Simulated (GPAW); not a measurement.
# ZrC (P6_3/mmc) in GPAW: further runs, part 2 of 2

GPAW 26.7.0. Earlier steps stand in the parts before.

**4. Relaxation of cell and atoms, PBEsol+D3(BJ)**

File run.py:

```python
from ase import Atoms
from ase.calculators.mixing import SumCalculator
from ase.filters import FrechetCellFilter
from ase.io import write
from ase.optimize import BFGS
from dftd3.ase import DFTD3
from gpaw import GPAW, PW, setup_paths

setup_paths.insert(0, '.')

atoms = Atoms(['Zr', 'Zr', 'C', 'C'],
              cell=[[3.3914762718, 0.0, 0.0],
                    [-1.6957381359, 2.9371046077, 0.0],
                    [0.0, 0.0, 5.290053]],
              scaled_positions=[[0.6666666667, 0.3333333333, 0.75],
                                [0.3333333333, 0.6666666667, 0.25],
                                [0.0, 0.0, 0.5],
                                [0.0, 0.0, 0.0]],
              pbc=True)

calc = GPAW(mode=PW(800),
            xc='PBEsol',
            kpts={'size': (6, 6, 4), 'gamma': True},
            occupations={'name': 'fermi-dirac', 'width': 0.05},
            nbands=31,
            convergence={'density': 1e-05, 'forces': 0.0001},
            maxiter=150,
            txt='gpaw.txt')
atoms.calc = SumCalculator([calc, DFTD3(method='pbesol', damping='d3bj')])
opt = BFGS(FrechetCellFilter(atoms), trajectory='relax.traj', logfile='-')
done = opt.run(fmax=0.02, steps=60)
calc.write('gs.gpw')
write('result.traj', atoms)
print('Converged:', done)
print('Cell:', atoms.cell.cellpar().round(4))
print('Volume:', round(atoms.get_volume(), 4))
print(atoms.get_scaled_positions().round(5))
```

Potentials or basis: PAW data sets generated in the run's folder for this functional, pw.

Launch:

```console
$ gpaw-setup -f PBEsol C Zr
$ OMP_NUM_THREADS=1 python run.py
```

gpaw.txt:

```text
__  _  _
 | _ |_)|_||  |
 |__||  | ||/\| - 26.7.0

Input parameters:
  mode=PW(ecut=800.0),
  convergence={'density': 1e-05, 'forces': 0.0001},
  kpts=MonkhorstPack(size=(6, 6, 4), gamma=True),
  maxiter=150,
  nbands=31,
  occupations=Occupations(name='fermi-dirac', width=0.05),
  xc=XC(name='PBEsol')

Diagonalizing LCAO Hamiltonian
Converting LCAO to pw mode

            Zr

       C Zr

       C

Atoms  # Å, Bohr magnetons
|   | symbol |         x |        y |        z |    initial magnetic moments |
|---|--------|-----------|----------|----------|-----------------------------|
| 0 |     Zr |  1.695738 | 0.979035 | 3.967540 | ( 0.0000,  0.0000,  0.0000) |
| 1 |     Zr | -0.000000 | 1.958070 | 1.322513 | ( 0.0000,  0.0000,  0.0000) |
| 2 |      C |  0.000000 | 0.000000 | 2.645027 | ( 0.0000,  0.0000,  0.0000) |
| 3 |      C |  0.000000 | 0.000000 | 0.000000 | ( 0.0000,  0.0000,  0.0000) |

Unit cell  # Å
| periodic |         x |        y |        z |  lengths |     angles |
|----------|-----------|----------|----------|----------|------------|
|      yes |  3.391476 | 0.000000 | 0.000000 | 3.391476 |  90.000000 |
|      yes | -1.695738 | 2.937105 | 0.000000 | 3.391476 |  90.000000 |
|      yes |  0.000000 | 0.000000 | 5.290053 | 5.290053 | 120.000000 |

Number of symmetries: 12
Symmetry operations  # r_c * U_cc + t_c -> r_c
|    | kind |            matrix            |
|----|------|------------------------------|
|  0 |  σ   |  1, 1, 0,  0,-1, 0,  0, 0, 1 |
|  1 |  S6  |  1, 1, 0, -1, 0, 0,  0, 0,-1 |
|  2 |  E   |  1, 0, 0,  0, 1, 0,  0, 0, 1 |
|  3 |  C2  |  1, 0, 0, -1,-1, 0,  0, 0,-1 |
|  4 |  C2  |  0, 1, 0,  1, 0, 0,  0, 0,-1 |
|  5 |  C3  |  0, 1, 0, -1,-1, 0,  0, 0, 1 |
|  6 |  S6  |  0,-1, 0,  1, 1, 0,  0, 0,-1 |
|  7 |  σ   |  0,-1, 0, -1, 0, 0,  0, 0, 1 |
|  8 |  σ   | -1, 0, 0,  1, 1, 0,  0, 0, 1 |
|  9 |  i   | -1, 0, 0,  0,-1, 0,  0, 0,-1 |
| 10 |  C3  | -1,-1, 0,  1, 0, 0,  0, 0, 1 |
| 11 |  C2  | -1,-1, 0,  0, 1, 0,  0, 0,-1 |
[... 194 lines left out ...]
Stress tensor  # eV/Ang^3
|        x |        y |        z |
|----------|----------|----------|
| 0.060246 | 0.000000 | 0.000000 |
| 0.000000 | 0.060246 | 0.000000 |
| 0.000000 | 0.000000 | 0.041945 |

Forces  # eV/Ang
|        x |       y |        z |
|----------|---------|----------|
| -0.00000 | 0.00000 |  0.00000 |  # Zr   0
|  0.00000 | 0.00000 | -0.00000 |  # Zr   1
|  0.00000 | 0.00000 |  0.00000 |  # C    2
|  0.00000 | 0.00000 |  0.00000 |  # C    3

Interpolating wave functions to new cell

            Zr

       C Zr

       C

Atoms  # Å, Bohr magnetons
|   | symbol |         x |        y |         z |    initial magnetic moments |
|---|--------|-----------|----------|-----------|-----------------------------|
| 0 |     Zr |  1.688531 | 0.974874 |  3.954128 | ( 0.0000,  0.0000,  0.0000) |
| 1 |     Zr | -0.000000 | 1.949747 |  1.318042 | ( 0.0000,  0.0000,  0.0000) |
| 2 |      C | -0.000000 | 0.000000 |  2.636085 | ( 0.0000,  0.0000,  0.0000) |
| 3 |      C | -0.000000 | 0.000000 | -0.000000 | ( 0.0000,  0.0000,  0.0000) |

Unit cell  # Å
| periodic |         x |         y |         z |  lengths |     angles |
|----------|-----------|-----------|-----------|----------|------------|
|      yes |  3.377061 |  0.000000 | -0.000000 | 3.377061 |  90.000000 |
|      yes | -1.688531 |  2.924621 |  0.000000 | 3.377061 |  90.000000 |
|      yes | -0.000000 | -0.000000 |  5.272170 | 5.272170 | 120.000000 |
[... 202 lines left out ...]
|         21 |        13.866 |     0.000 |
|         22 |        15.012 |     0.000 |
|        ... |               |           |
|         30 |        24.364 |     0.000 |

No gap
No difference between direct/indirect transitions

Stress tensor  # eV/Ang^3
|         x |         y |        z |
|-----------|-----------|----------|
|  0.044659 | -0.000000 | 0.000000 |
| -0.000000 |  0.044659 | 0.000000 |
|  0.000000 |  0.000000 | 0.027738 |

Forces  # eV/Ang
|        x |        y |        z |
|----------|----------|----------|
| -0.00000 | -0.00000 | -0.00000 |  # Zr   0
|  0.00000 |  0.00000 |  0.00000 |  # Zr   1
|  0.00000 |  0.00000 |  0.00000 |  # C    2
|  0.00000 | -0.00000 |  0.00000 |  # C    3
[... 667 lines left out ...]
SCF iterations
|iter     | |      energy | eigst |  dens |force |
|---------|-|-------------|-------|-------|------|
|iter:   1| |  -38.320025 | -3.72 |       |      |
|iter:   2| |  -38.320024 | -5.66 | -3.62 |      |
|iter:   3| |  -38.320017c| -6.23 | -3.65 |      |
|iter:   4| |  -38.320018c| -7.87c| -4.39 |      |
|iter:   5| |  -38.320017c| -8.41c| -4.72 |      |
|iter:   6| |  -38.320018c| -7.97c| -5.04c|      |
|iter:   7| |  -38.320018c| -8.95c| -5.66c|-3.67 |
|iter:   8| |  -38.320018c| -9.56c| -5.93c|-4.28c|

Converged in 8 steps
Energy contributions relative to reference atoms: (reference = -197721.625692)

Energy contributions:
  Kinetic:          33.061456
  Coulomb:         -34.530519
  Zero:              0.749798
  External:          0.000000
  Xc:              -37.596054
  Entropy:          -0.009397
  Spinorbit:         0.000000
  ----------------------------
  Free energy:     -38.324716
  Extrapolated:    -38.320018
[... 31 lines left out ...]
Stress tensor  # eV/Ang^3
|         x |         y |         z |
|-----------|-----------|-----------|
| -0.030699 |  0.000000 | -0.000000 |
|  0.000000 | -0.030699 | -0.000000 |
| -0.000000 | -0.000000 | -0.039845 |

Forces  # eV/Ang
|        x |       y |        z |
|----------|---------|----------|
| -0.00000 | 0.00000 |  0.00001 |  # Zr   0
|  0.00000 | 0.00000 | -0.00001 |  # Zr   1
|  0.00000 | 0.00000 |  0.00000 |  # C    2
|  0.00000 | 0.00000 |  0.00000 |  # C    3

Interpolating wave functions to new cell

            Zr

       C Zr

       C

Atoms  # Å, Bohr magnetons
|   | symbol |         x |         y |         z |    initial magnetic moments |
|---|--------|-----------|-----------|-----------|-----------------------------|
| 0 |     Zr |  1.655107 |  0.955577 |  3.918813 | ( 0.0000,  0.0000,  0.0000) |
| 1 |     Zr | -0.000000 |  1.911153 |  1.306272 | ( 0.0000,  0.0000,  0.0000) |
| 2 |      C |  0.000000 | -0.000000 |  2.612542 | ( 0.0000,  0.0000,  0.0000) |
| 3 |      C |  0.000000 | -0.000000 | -0.000000 | ( 0.0000,  0.0000,  0.0000) |

Unit cell  # Å
| periodic |         x |         y |         z |  lengths |     angles |
|----------|-----------|-----------|-----------|----------|------------|
|      yes |  3.310214 |  0.000000 | -0.000000 | 3.310214 |  90.000000 |
|      yes | -1.655107 |  2.866730 |  0.000000 | 3.310214 |  90.000000 |
|      yes |  0.000000 | -0.000000 |  5.225084 | 5.225084 | 120.000000 |
[... 210 lines left out ...]
Stress tensor  # eV/Ang^3
|         x |         y |         z |
|-----------|-----------|-----------|
| -0.031350 |  0.000000 | -0.000000 |
|  0.000000 | -0.031350 | -0.000000 |
| -0.000000 | -0.000000 | -0.032748 |

Forces  # eV/Ang
|       x |        y |        z |
|---------|----------|----------|
| 0.00000 | -0.00000 |  0.00002 |  # Zr   0
| 0.00000 |  0.00000 | -0.00002 |  # Zr   1
| 0.00000 |  0.00000 |  0.00000 |  # C    2
| 0.00000 |  0.00000 |  0.00000 |  # C    3

Interpolating wave functions to new cell

            Zr

       C Zr
[... 168 lines left out ...]
SCF iterations
|iter     | |      energy | eigst |  dens |force |
|---------|-|-------------|-------|-------|------|
|iter:   1| |  -38.322052 | -3.16 |       |      |
|iter:   2| |  -38.322050 | -5.04 | -3.28 |      |
|iter:   3| |  -38.322026c| -5.60 | -3.31 |      |
|iter:   4| |  -38.322025c| -7.10 | -4.08 |      |
|iter:   5| |  -38.322028c| -7.80c| -4.41 |      |
|iter:   6| |  -38.322026c| -8.41c| -4.62 |      |
|iter:   7| |  -38.322026c| -8.73c| -5.25c|      |
|iter:   8| |  -38.322026c| -9.09c| -5.63c|-3.86 |
|iter:   9| |  -38.322026c| -9.95c| -6.27c|-5.00c|

Converged in 9 steps
Energy contributions relative to reference atoms: (reference = -197721.625692)

Energy contributions:
  Kinetic:          32.940234
  Coulomb:         -34.432958
  Zero:              0.749190
  External:          0.000000
  Xc:              -37.573978
  Entropy:          -0.009028
  Spinorbit:         0.000000
  ----------------------------
  Free energy:     -38.326541
  Extrapolated:    -38.322026
[... 38 lines left out ...]
Forces  # eV/Ang
|        x |        y |        z |
|----------|----------|----------|
|  0.00000 | -0.00000 |  0.00004 |  # Zr   0
| -0.00000 |  0.00000 | -0.00004 |  # Zr   1
|  0.00000 |  0.00000 |  0.00000 |  # C    2
|  0.00000 |  0.00000 |  0.00000 |  # C    3

# Writing to gs.gpw (mode='')
```

Run time: 2 min. Hardware: 1 thread of Intel Xeon 6975P-C (Granite Rapids), shared host; peak memory 0.3 GiB.

Results:

| Item | Value |
| --- | --- |
| Free energy | -39.9862 eV |
| Relaxed volume | 12.39 Å³/atom |
| Relaxed cell | a = 3.308 Å, b = 3.308 Å, c = 5.227 Å, α = 90.00°, β = 90.00°, γ = 120.00° |
| Space group after relaxing (to 0.05 Å) | P6_3/mmc (No. 194) |
| Energy gained by relaxing | 35.5 meV/atom |
| Ionic steps | 7 |
| Pressure after relaxing | -0.1 GPa |
| Band gap on the k mesh | none (metal or under the smearing width) |
| Dispersion energy per atom | -0.415 eV |

Step by step:
| step | energy change (eV) | largest force (eV/Å) | pressure (GPa) | volume (Å³) |
| --- | --- | --- | --- | --- |
| 1 | 0.0000 | 0.0000 | -13.51 | 52.69 |
| 2 | -0.0480 | 0.0000 | -11.20 | 52.07 |
| 3 | -0.1397 | 0.0000 | 0.95 | 49.32 |
| 4 | -0.1405 | 0.0000 | 0.04 | 49.50 |
| 5 | -0.1408 | 0.0000 | -0.05 | 49.52 |
| 6 | -0.1420 | 0.0000 | -0.35 | 49.58 |
| 7 | -0.1421 | 0.0000 | -0.14 | 49.54 |

Final structure:
```
CELL_PARAMETERS angstrom
3.30820 0.00000 0.00000
-1.65410 2.86499 0.00000
0.00000 0.00000 5.22714
ATOMIC_POSITIONS crystal
Zr 0.66667 0.33333 0.75000
Zr 0.33333 0.66667 0.25000
C 0.00000 0.00000 0.50000
C 0.00000 0.00000 0.00000
```

Caveat: the real-space grid changes only in steps as the cell moves; pairwise dispersion overbinds metals, which lowers pressure and volume.

**5. Relaxation of cell and atoms, PBEsol+D3(BJ)+ATM**

run.py: that of step 4 with these lines changed.

```diff
@@ -28,3 +28,3 @@
             txt='gpaw.txt')
-atoms.calc = SumCalculator([calc, DFTD3(method='pbesol', damping='d3bj')])
+atoms.calc = SumCalculator([calc, DFTD3(damping='d3bj', params_tweaks=dict(method='pbesol', atm=True))])
 opt = BFGS(FrechetCellFilter(atoms), trajectory='relax.traj', logfile='-')
```

Launch:

```console
$ gpaw-setup -f PBEsol C Zr
$ OMP_NUM_THREADS=1 python run.py
```

It took 2.1 min on 1 thread of Intel Xeon 6975P-C (Granite Rapids), shared host; peak memory 0.31 GiB.

It converged, with:

```yaml
Free_energy: -39.8428 eV
Relaxed_volume: 12.44 Å³/atom
Relaxed_cell: a = 3.313 Å, b = 3.313 Å, c = 5.234 Å, α = 90.00°, β = 90.00°, γ = 120.00°
Space_group_after_relaxing_to_0.05_Å: P6_3/mmc (No. 194)
Energy_gained_by_relaxing: 31.4 meV/atom
Ionic_steps: 7
Pressure_after_relaxing: -0.2 GPa
Band_gap_on_the_k_mesh: none (metal or under the smearing width)
Dispersion_energy_per_atom: -0.377 eV
```

The path:
```csv
step,energy change (eV),largest force (eV/Å),pressure (GPa),volume (Å³)
1,0.0000,0.0000,-12.73,52.69
2,-0.0426,0.0000,-10.53,52.11
3,-0.1235,0.0000,0.84,49.53
4,-0.1242,0.0000,0.06,49.69
5,-0.1245,0.0000,-0.06,49.71
6,-0.1256,0.0000,-0.41,49.79
7,-0.1257,0.0000,-0.22,49.75
```

Final structure:
```cif
data_structure
_symmetry_space_group_name_H-M 'P 1'
_symmetry_Int_Tables_number 1
_cell_length_a 3.3129
_cell_length_b 3.3129
_cell_length_c 5.2338
_cell_angle_alpha 90.000
_cell_angle_beta 90.000
_cell_angle_gamma 120.000
_cell_volume 49.75
loop_
_atom_site_label
_atom_site_type_symbol
_atom_site_fract_x
_atom_site_fract_y
_atom_site_fract_z
_atom_site_occupancy
Zr1 Zr 0.66667 0.33333 0.75000 1
Zr2 Zr 0.33333 0.66667 0.25000 1
C1 C 0.00000 0.00000 0.50000 1
C2 C 0.00000 0.00000 0.00000 1
```

Levels at points of the mesh, in eV from the Fermi level:
```
           k point  band 13  band 14  band 15  band 16  band 17  band 18  band 19  band 20
(0.00, 0.00, 0.00)    -2.54    -0.78    -0.78     1.21     1.61     1.61     2.12     2.12
(0.00, 0.00, 0.50)    -2.15    -2.15    -2.15    -2.15     3.92     3.92     3.92     3.92
(0.50, 0.50, 0.00)    -3.00    -2.63    -1.24    -0.32     1.85     4.72     4.83     4.89
(0.50, 0.50, 0.50)    -2.59    -2.59    -1.81    -1.81     1.86     1.86     4.72     4.72
```

Caveat: the real-space grid changes only in steps as the cell moves; pairwise dispersion overbinds metals, which lowers pressure and volume.

**6. Summary**

| level | gap on the mesh (eV) | pressure (GPa) | relaxed volume (Å³/atom) |
| --- | --- | --- | --- |
| PBEsol | none | -0.1 | 12.66 |
| PBEsol+D3 | none | -0.1 | 12.47 |
| PBEsol+D3(BJ) | none | -0.1 | 12.39 |
| PBEsol+D3(BJ)+ATM | none | -0.2 | 12.44 |

Alike in all rows: task relaxation of cell and atoms; potentials or basis PAW data sets generated in the run's folder for this functional, pw; no spin polarisation; cell relaxed; k mesh 6 × 6 × 4; cutoff (eV) 800; smearing fermi-dirac 0.05 eV.

Caveats: the real-space grid changes only in steps as the cell moves; pairwise dispersion overbinds metals, which lowers pressure and volume (some runs).

Absolute energies hang on the potentials; compare differences alone.
